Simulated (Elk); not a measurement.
# Ge (Cmcm) in Elk: notebook

One crystal, Ge, is run at these levels: PBEsol; tasks: equation of state.

Everything below comes from runs of Elk 11.2.3 (patched build). Logs are shortened: lines on timing, memory, paths and dates and some standing lists are left out, and cuts for length are marked.

## (1) Starting point

It takes space group Cmcm (No. 63, orthorhombic). The conventional cell has a = 2.976 Å, b = 5.189 Å, c = 4.728 Å, α = 90.00°, β = 90.00°, γ = 90.00°. Ge (site symmetry m2m) is surrounded by 12 Ge at 2.92 to 2.99 Å.

This isn't the form of Ge at room conditions, which is diamond.

## (2) Equation of state, PBEsol, 17.16 Å³/atom (volume scaled by 0.94)

elk.in

```
tasks
  0

xctype
  22

rgkmax
  10.0

gmaxvr
  20.0

lmaxapw
  10

lmaxo
  10

nrmtscf
  1.5

nxlo
  2

lorbcnd
  .true.

nempty
  8

epspot
  1e-06

epsengy
  1e-05

maxscl
  120

stype
  3

swidth
  0.001837466

tforce
  .true.

sppath
  './'

avec
  2.75460837006 -4.80315827294 0.00000000000
  2.75460837006 4.80315827294 0.00000000000
  0.00000000000 0.00000000000 8.75148639829

atoms
  1
  'Ge.in'
  2
  0.3334466300 0.6665533700 0.2500000000   0.000 0.000 0.000
  0.6665533700 0.3334466300 0.7500000000   0.000 0.000 0.000

ngridk
  10 10 6
```

Ge.in

```
 'Ge'                                       : spsymb
 'germanium'                                : spname
  -32.0000                                  : spzn
   132414.6196                              : spmass
  0.353553E-06    2.4000    46.1060    500    : rminsp, rmt, rmaxsp, nrmt
  12                                        : nstsp
   1   0   1   2.00000  T                   : nsp, lsp, ksp, occsp, spcore
   2   0   1   2.00000  T
   2   1   1   2.00000  T
   2   1   2   4.00000  T
   3   0   1   2.00000  T
   3   1   1   2.00000  T
   3   1   2   4.00000  T
   3   2   2   4.00000  F
   3   2   3   6.00000  F
   4   0   1   2.00000  F
   4   1   1   1.00000  F
   4   1   2   1.00000  F
   1                                        : apword
    0.1500   0  F                           : apwe0, apwdm, apwve
   0                                        : nlx
   5                                        : nlorb
   0   2                                    : lorbl, lorbord
    0.1500   0  F                           : lorbe0, lorbdm, lorbve
    0.1500   1  F
   1   2                                    : lorbl, lorbord
    0.1500   0  F                           : lorbe0, lorbdm, lorbve
    0.1500   1  F
   2   2                                    : lorbl, lorbord
    0.1500   0  F                           : lorbe0, lorbdm, lorbve
    0.1500   1  F
   2   2                                    : lorbl, lorbord
    0.1500   0  F                           : lorbe0, lorbdm, lorbve
   -1.0759   0  T
   0   2                                    : lorbl, lorbord
    0.1500   0  F                           : lorbe0, lorbdm, lorbve
   -0.4380   0  T
```

Potentials or basis: APW+lo converged.

Run with:

```console
> OMP_NUM_THREADS=2 elk
```

INFO.OUT:

```text
┌─────────────────────────┐
│ Elk code version 11.2.3 │
└─────────────────────────┘

All units are atomic (Hartree, Bohr, etc.)

┌─────────────────────────────────────────────────┐
│ Ground-state run starting from atomic densities │
└─────────────────────────────────────────────────┘

Lattice vectors :
   2.754608370      -4.803158273       0.000000000
   2.754608370       4.803158273       0.000000000
   0.000000000       0.000000000       8.751486398

Reciprocal lattice vectors :
   1.140486135     -0.6540681100       0.000000000
   1.140486135      0.6540681100      -0.000000000
  -0.000000000       0.000000000      0.7179563586

Unit cell volume      :    231.5786822
Brillouin zone volume :    1.071127148

Muffin-tin inner radius fraction :   0.1000000000E-01

Nuclei treated as point charges

Species : 1 (Ge)
 parameters loaded from : Ge.in
 name : germanium
 nuclear charge    :   -32.00000000
 electronic charge :    32.00000000
 atomic mass :    132414.6196
 muffin-tin radius :    2.400000000
 number of radial points in muffin-tin :    749
 inner part over the whole radius :   0.9887373206E-02
 number on inner part of muffin-tin    :    535
 approximate nuclear radius :   0.7637961215E-04
 number of mesh points to nuclear radius :    269
 atomic positions (lattice), magnetic fields (Cartesian) :
  1 :   0.33344663  0.16655337  0.25000000    0.00000000  0.00000000  0.00000000
  2 :  -0.33344663 -0.16655337 -0.25000000    0.00000000  0.00000000  0.00000000

Total number of atoms per unit cell :    2
Total muffin-tin volume :    115.8116716
 ratio of muffin-tin to unit cell volume :   0.5000964272

Spin treatment :
 spin-unpolarised

Number of Bravais lattice symmetries :    8
Number of crystal symmetries         :    8
Crystal has inversion symmetry
Real symmetric eigensolver will be used

k-point grid :     10    10     6
k-point offset :    0.000000000       0.000000000       0.000000000
k-point set is reduced with full crystal symmetry group
Total number of k-points :      124

Muffin-tin radius times maximum |G+k| :    10.00000000
 using average radius
Maximum |G+k| for APW functions       :    4.166666667
Maximum (1/2)|G+k|²                   :    8.680555556
Maximum |G| for potential and density :    20.00000000
Constant for pseudocharge density :   12
 order of it for each species :   19
 order of it for pair densities of each species (exact exchange by exxq0 0: 23) :   19
Radial integration step length :    1

G-vector grid sizes :     36    36    56
Number of G-vectors :    31313
[... 76 lines left out ...]
   atom 2                    :    30.44144130     (  0.3492743170E-03)
 total in muffin-tins        :    60.88288259
 total calculated charge     :    63.99930223
 total charge                :    64.00000000
 error                       :   0.6977678854E-03

┌─────────────────┐
│ Loop number : 2 │
└─────────────────┘

Energies :
 Fermi                       :     0.17756075103705
 sum of occupied eigenvalues :     -2415.2716110749
 electron kinetic            :      4281.6544771783
 core electron kinetic       :      3968.5460642426
 Coulomb                     :     -8321.1052986614
 Coulomb potential           :     -6487.6065119026
 nuclear-nuclear             :     -606.69327327866
 electron-nuclear            :     -8955.3121387888
 Madelung                    :     -5077.3020427101
 xc potential                :     -209.31957635056
 exchange                    :     -152.76898228728
 correlation                 :     -3.5885582922657
 electron entropic           :    -0.36667072188137E-03
 total energy                :     -4195.8087287334
[... 9 lines left out ...]
Charges :
 core                        :    36.00000000
 valence                     :    28.00000000
 interstitial                :    3.116522607
 muffin-tins (core leakage)
  species : 1 (Ge)
   atom 1                    :    30.44173870     (  0.3490796031E-03)
   atom 2                    :    30.44173870     (  0.3490796031E-03)
 total in muffin-tins        :    60.88347739
 total calculated charge     :    63.99930262
 total charge                :    64.00000000
 error                       :   0.6973797796E-03

RMS change in Kohn-Sham potential (target) :   0.9740811641E-01 (  0.1000000000E-05)
Absolute change in total energy (target)   :   0.2373926162     (  0.1000000000E-04)

[... 12 loops left out; their totals and residuals stand in TOTENERGY.OUT and RMSDVS.OUT ...]

┌──────────────────┐
│ Loop number : 15 │
└──────────────────┘

Energies :
 Fermi                       :     0.30422740713442
 sum of occupied eigenvalues :     -2408.5201271407
 electron kinetic            :      4283.4496619671
 core electron kinetic       :      3968.7230926813
 Coulomb                     :     -8322.1320139436
 Coulomb potential           :     -6486.7619206870
 nuclear-nuclear             :     -606.69327327866
 electron-nuclear            :     -8957.9840862275
 Madelung                    :     -5078.7510536001
 xc potential                :     -205.20786842075
 exchange                    :     -152.85400591972
 correlation                 :     -3.5888562633566
 electron entropic           :    -0.34218425705810E-03
 total energy                :     -4195.1255563438
[... 9 lines left out ...]
Charges :
 core                        :    36.00000000
 valence                     :    28.00000000
 interstitial                :    3.070539101
 muffin-tins (core leakage)
  species : 1 (Ge)
   atom 1                    :    30.46473045     (  0.3375027708E-03)
   atom 2                    :    30.46473045     (  0.3375027708E-03)
 total in muffin-tins        :    60.92946090
 total calculated charge     :    63.99932562
 total charge                :    64.00000000
 error                       :   0.6743766145E-03

RMS change in Kohn-Sham potential (target) :   0.5045429974E-08 (  0.1000000000E-05)
Absolute change in total energy (target)   :   0.6971635230E-05 (  0.1000000000E-04)

Convergence targets achieved

┌──────────────────┐
│ Loop number : 16 │
└──────────────────┘

Energies :
 Fermi                       :     0.30422741639490
 sum of occupied eigenvalues :     -2408.5201268665
 electron kinetic            :      4283.4496622023
 core electron kinetic       :      3968.7230927513
 Coulomb                     :     -8322.1320139453
 Coulomb potential           :     -6486.7619206033
 nuclear-nuclear             :     -606.69327327866
 electron-nuclear            :     -8957.9840863034
 Madelung                    :     -5078.7510536436
 xc potential                :     -205.20786846549
 exchange                    :     -152.85400592213
 correlation                 :     -3.5888562630743
 electron entropic           :    -0.34218424655104E-03
 total energy                :     -4195.1255561125
[... 9 lines left out ...]
Charges :
 core                        :    36.00000000
 valence                     :    28.00000000
 interstitial                :    3.070539084
 muffin-tins (core leakage)
  species : 1 (Ge)
   atom 1                    :    30.46473046     (  0.3375027700E-03)
   atom 2                    :    30.46473046     (  0.3375027700E-03)
 total in muffin-tins        :    60.92946092
 total calculated charge     :    63.99932562
 total charge                :    64.00000000
 error                       :   0.6743766130E-03

┌──────────────────────────────┐
│ Self-consistent loop stopped │
└──────────────────────────────┘

Warning : core states of species 1 leak from the muffin-tin :   0.3375027700E-03

Wrote STATE.OUT

Warning : forces can be off the total's slope at a low rgkmax or by a GGA

Forces :
 species :    1 (Ge)
  atom :    1
   Hellmann-Feynman          :     0.00000000   -0.00297190   -0.00000000
   IBS                       :    -0.00000000    0.00292135    0.00000000
   total force               :     0.00000000   -0.00005055    0.00000000
   total magnitude           :     0.00005055
  atom :    2
   Hellmann-Feynman          :    -0.00000000    0.00297190    0.00000000
   IBS                       :     0.00000000   -0.00292135   -0.00000000
   total force               :    -0.00000000    0.00005055    0.00000000
   total magnitude           :     0.00005055
```

stdout:

```text
┌─────────────────────────────────┐
│ Elk code version 11.2.3 started │
└─────────────────────────────────┘

Info(readinput): the functional depends on the density's gradient
 twice the muffin-tin radial points are taken where nrmtscf is not given

┌──────────────────┐
│ Current task : 0 │
└──────────────────┘

Info(findsymcrys): atomic basis shift (lattice) :
   0.000000000      0.5000000000       0.000000000
See GEOMETRY.OUT for new atomic positions

┌──────────────────┐
│ Elk code stopped │
└──────────────────┘
```

Run time: 2.2 min. Hardware: 2 threads of Arm Neoverse V2, shared host; peak memory 0.23 GiB.

What came out:

| Property | Result |
| --- | --- |
| Free energy | -114155.1819 eV |
| Band gap on the k mesh | none (metal or under the smearing width) |
| Density of states at the Fermi level | 1.23 states/eV per cell |

Caveat: some core charge leaks from the spheres.

## (3) Equation of state, PBEsol, 17.52 Å³/atom (volume scaled by 0.96)

elk.in: that of step 2 with these lines changed.

```diff
@@ -52,5 +52,5 @@
 avec
-  2.75460837006 -4.80315827294 0.00000000000
-  2.75460837006 4.80315827294 0.00000000000
-  0.00000000000 0.00000000000 8.75148639829
+  2.77400765973 -4.83698444559 0.00000000000
+  2.77400765973 4.83698444559 0.00000000000
+  0.00000000000 0.00000000000 8.81311861473
```

Ge.in is that of step 2.

Potentials or basis: APW+lo converged.

Run with:

```console
> OMP_NUM_THREADS=2 elk
```

It took 2.2 min on 2 threads of Arm Neoverse V2, shared host; peak memory 0.23 GiB.

Results (log left out):

| Property | Result |
| --- | --- |
| Free energy | -114155.2048 eV |
| Band gap on the k mesh | none (metal or under the smearing width) |
| Density of states at the Fermi level | 1.18 states/eV per cell |

Caveat: some core charge leaks from the spheres.

## (4) Equation of state, PBEsol, 17.89 Å³/atom (volume scaled by 0.98)

elk.in: that of step 3 with these lines changed.

```diff
@@ -52,5 +52,5 @@
 avec
-  2.77400765973 -4.83698444559 0.00000000000
-  2.77400765973 4.83698444559 0.00000000000
-  0.00000000000 0.00000000000 8.81311861473
+  2.79313935152 -4.87034401331 0.00000000000
+  2.79313935152 4.87034401331 0.00000000000
+  0.00000000000 0.00000000000 8.87390066399
```

Ge.in is that of step 3.

Run with:

```console
> OMP_NUM_THREADS=2 elk
```

It took 2.2 min on 2 threads of Arm Neoverse V2, shared host; peak memory 0.23 GiB.

It converged, with:

* Free energy: -114155.2190 eV
* Band gap on the k mesh: none (metal or under the smearing width)
* Density of states at the Fermi level: 1.14 states/eV per cell

Caveat: some core charge leaks from the spheres.

## (5) Equation of state, PBEsol, 18.25 Å³/atom

elk.in: that of step 4 with these lines changed.

```diff
@@ -52,5 +52,5 @@
 avec
-  2.79313935152 -4.87034401331 0.00000000000
-  2.79313935152 4.87034401331 0.00000000000
-  0.00000000000 0.00000000000 8.87390066399
+  2.81201248720 -4.90325274131 0.00000000000
+  2.81201248720 4.90325274131 0.00000000000
+  0.00000000000 0.00000000000 8.93386127103
```

Ge.in is that of step 4.

Run with:

```console
> OMP_NUM_THREADS=2 elk
```

Wall time 2.3 min (2 threads of Arm Neoverse V2, shared host); peak memory 0.23 GiB.

It converged, with:

- Free energy: -114155.2252 eV
- Band gap on the k mesh: none (metal or under the smearing width)
- Density of states at the Fermi level: 1.11 states/eV per cell

Caveat: some core charge leaks from the spheres.

## (6) Equation of state, PBEsol, 18.62 Å³/atom (volume scaled by 1.02)

elk.in: that of step 5 with these lines changed.

```diff
@@ -52,5 +52,5 @@
 avec
-  2.81201248720 -4.90325274131 0.00000000000
-  2.81201248720 4.90325274131 0.00000000000
-  0.00000000000 0.00000000000 8.93386127103
+  2.83063562912 -4.93572556014 0.00000000000
+  2.83063562912 4.93572556014 0.00000000000
+  0.00000000000 0.00000000000 8.99302763942
```

Ge.in is that of step 5.

Potentials or basis: APW+lo converged.

Run with:

```console
> OMP_NUM_THREADS=2 elk
```

Wall time 2.4 min (2 threads of Arm Neoverse V2, shared host); peak memory 0.24 GiB.

It converged, with:

| Property | Result |
| --- | --- |
| Free energy | -114155.2242 eV |
| Band gap on the k mesh | none (metal or under the smearing width) |
| Density of states at the Fermi level | 1.10 states/eV per cell |

Caveat: some core charge leaks from the spheres.

## (7) Equation of state, PBEsol, 18.98 Å³/atom (volume scaled by 1.04)

elk.in: that of step 6 with these lines changed.

```diff
@@ -52,5 +52,5 @@
 avec
-  2.83063562912 -4.93572556014 0.00000000000
-  2.83063562912 4.93572556014 0.00000000000
-  0.00000000000 0.00000000000 8.99302763942
+  2.84901689498 -4.96777662423 0.00000000000
+  2.84901689498 4.96777662423 0.00000000000
+  0.00000000000 0.00000000000 9.05142555917
```

Ge.in is that of step 6.

Run with:

```console
> OMP_NUM_THREADS=2 elk
```

It took 2.4 min on 2 threads of Arm Neoverse V2, shared host; peak memory 0.24 GiB.

Results (log left out):

* Free energy: -114155.2166 eV
* Band gap on the k mesh: none (metal or under the smearing width)
* Density of states at the Fermi level: 1.08 states/eV per cell

Caveat: some core charge leaks from the spheres.

## (8) Equation of state, PBEsol, 19.35 Å³/atom (volume scaled by 1.06)

elk.in: that of step 7 with these lines changed.

```diff
@@ -52,5 +52,5 @@
 avec
-  2.84901689498 -4.96777662423 0.00000000000
-  2.84901689498 4.96777662423 0.00000000000
-  0.00000000000 0.00000000000 9.05142555917
+  2.86716398881 -4.99941936669 0.00000000000
+  2.86716398881 4.99941936669 0.00000000000
+  0.00000000000 0.00000000000 9.10907950566
```

Ge.in is that of step 7.

Run with:

```console
> OMP_NUM_THREADS=2 elk
```

Run time: 2.4 min. Hardware: 2 threads of Arm Neoverse V2, shared host; peak memory 0.25 GiB.

It converged, with:

| Quantity | Value |
| --- | --- |
| Free energy | -114155.2033 eV |
| Band gap on the k mesh | none (metal or under the smearing width) |
| Density of states at the Fermi level | 1.07 states/eV per cell |

Caveat: some core charge leaks from the spheres.

## (9) Equation of state, PBEsol

Potentials or basis: APW+lo converged.

This step only gathers the single runs of the series.

What came out:

```
Equilibrium volume                        : 18.38 Å³/atom
Bulk modulus at fixed shape and positions : 77 GPa
Pressure derivative of the bulk modulus   : 4.2
```

Energy against volume, from the lowest point:
| volume (Å³/atom) | energy (meV/atom) |
| --- | --- |
| 17.158 | 21.67 |
| 17.523 | 10.17 |
| 17.888 | 3.08 |
| 18.253 | 0.00 |
| 18.618 | 0.52 |
| 18.984 | 4.27 |
| 19.349 | 10.96 |

Caveat: the cell was scaled at fixed shape and fractional positions, which overstates the stiffness of a crystal with free parameters, most of all of layers and chains.
